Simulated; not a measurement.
MgH8C2S2N2O4 — 33S nuclear quadrupole resonance

Cell: a COD entry whose atoms were relaxed with PBE, the cell held.

Space group P2_1/c (No. 14); a = 7.8690, b = 9.0300, c = 7.4880 Å, β = 113.63°.

```csv
site,Wyckoff,site symmetry,x,y,z
Mg,2a,-1,0.0000,0.0000,0.0000
H3,4e,1,0.2509,0.9428,0.8409
H7,4e,1,0.8699,0.1959,0.6803
H11,4e,1,0.7886,0.0381,0.6113
H15,4e,1,0.3241,0.8792,0.0503
C,4e,1,0.7283,0.7102,0.8600
S,4e,1,0.5975,0.5614,0.8122
N,4e,1,0.8225,0.8165,0.8982
O31,4e,1,0.2094,0.8858,0.9299
O35,4e,1,0.8832,0.0913,0.7208
```

One atom of each set is listed.

All values are calculated (DFT, PBE, plane waves and PAW, scalar-relativistic, 420 eV cutoff, Γ-centred 3×2×3 k-points, Fermi–Dirac smearing 0.02 eV), not measured.

33S: I = 3/2, Q = -69.40 mb (year-2017 value). Static lattice, zero field.

Question: Predict the zero-field 33S lines of each site.

Answer: For I = 3/2 there is one line, ν = (|C_Q|/2)(1 + η²/3)^½.

```json
{"site": "S", "atoms": "4", "V_zz (10²¹ V/m²)": "21.7", "C_Q (MHz)": "-36.4", "η": "0.08", "line frequencies (MHz)": "18.2"}
```

At S V_zz points along its bond to C (within 1°).

Run time: the run behind this (38 atoms in its input) took 5 min on one thread of Intel Xeon Platinum 8488C (Sapphire Rapids). Command: `dft run input.yaml --threads 1 --pin off --max-ram 3072MiB --backend cpu --events-out ev --progress --plain --runs-dir out`. The host was shared, and the program was a development build.
